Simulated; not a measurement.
Input deck for the program, then the block of the output on the nuclei.

The cell is a Materials Project structure (computed, not necessarily an observed phase), atoms as given.

```yaml
crystal:
  lattice:
    - [4.4076675358, 0.0, 0.0]
    - [-2.2038337679, 3.8171520574, 0.0]
    - [0.0, 0.0, 7.13632075]
  atoms:
    - { symbol: H, position: [0.537876885, 0.07575377, 0.92307162] }
    - { symbol: H, position: [0.537876885, 0.462123115, 0.92307162] }
    - { symbol: H, position: [0.3333333333, 0.6666666667, 0.2286325] }
    - { symbol: H, position: [0.6666666667, 0.3333333333, 0.7286325] }
    - { symbol: H, position: [0.462123115, 0.537876885, 0.42307162] }
    - { symbol: H, position: [0.92424623, 0.462123115, 0.92307162] }
    - { symbol: H, position: [0.462123115, 0.92424623, 0.42307162] }
    - { symbol: H, position: [0.07575377, 0.537876885, 0.42307162] }
    - { symbol: "N", position: [0.3333333333, 0.6666666667, 0.3747091] }
    - { symbol: "N", position: [0.6666666667, 0.3333333333, 0.8747091] }
    - { symbol: F, position: [0.3333333333, 0.6666666667, 0.99764353] }
    - { symbol: F, position: [0.6666666667, 0.3333333333, 0.49764353] }
kpoints:
  mp_grid: { grid: [6, 6, 4] }
scf:
  occupations: { method: fermi_dirac, width: 0.02 }
hamiltonian:
  xc: pbe
  pseudopotentials: { kind: paw }
output:
  forces: true
  stress: true
  populations: true
  efg:
    quadrupole_moments_barn: { H: 0.00285783, "N": 0.02044 }
    contact_densities: true
```

```sh
dft run input.yaml --threads 1 --pin off --max-ram 2560MiB --backend cpu --events-out ev --progress --plain --runs-dir out
```

Of the output, the block on the nuclei alone is shown; the set-up, the SCF iterations, energies, forces and stress are cut. One atom of each set with nearly equal values is shown.

```
--- PAW observables at the nuclei: V_zz in 10²¹ V/m², potentials from the cell's mean, atoms counted from 1 ---
  atom   1  H  V_zz =    +2.468979   η = 0.0010   by run symmetry: allowed   C_q = +0.1706 MHz
            electrostatic potential = -31.979817 V   contact ρ = 2.911118 e/Å³
  atom   3  H  V_zz =    +2.458486   η = 0.0000   by run symmetry: allowed   C_q = +0.1699 MHz
            electrostatic potential = -31.980617 V   contact ρ = 2.909934 e/Å³
  atom   9  N  V_zz =    -0.014381   η = 0.0000   by run symmetry: allowed   C_q = -0.0071 MHz
            electrostatic potential = -504.454680 V   contact ρ = 1410.750654 e/Å³
  atom  11  F  V_zz =    -0.056053   η = 0.0000   by run symmetry: allowed
            electrostatic potential = -731.303995 V   contact ρ = 3127.675356 e/Å³
```

Hardware: 1 thread of Intel Xeon 6975P-C (Granite Rapids) (x86_64; 16 cores open to the job, memory cap 2.5 GiB, no GPU), a shared host with a load of 0.4 a core. Wall time 4.5 s, CPU time 4.5 s, peak memory 0.39 GiB.

The largest force is 0.3 eV/Å, so the atoms aren't at the calculated equilibrium and relaxing them would move these values. The lattice is static: at room temperature ammonium may turn and average the couplings of its hydrogen.
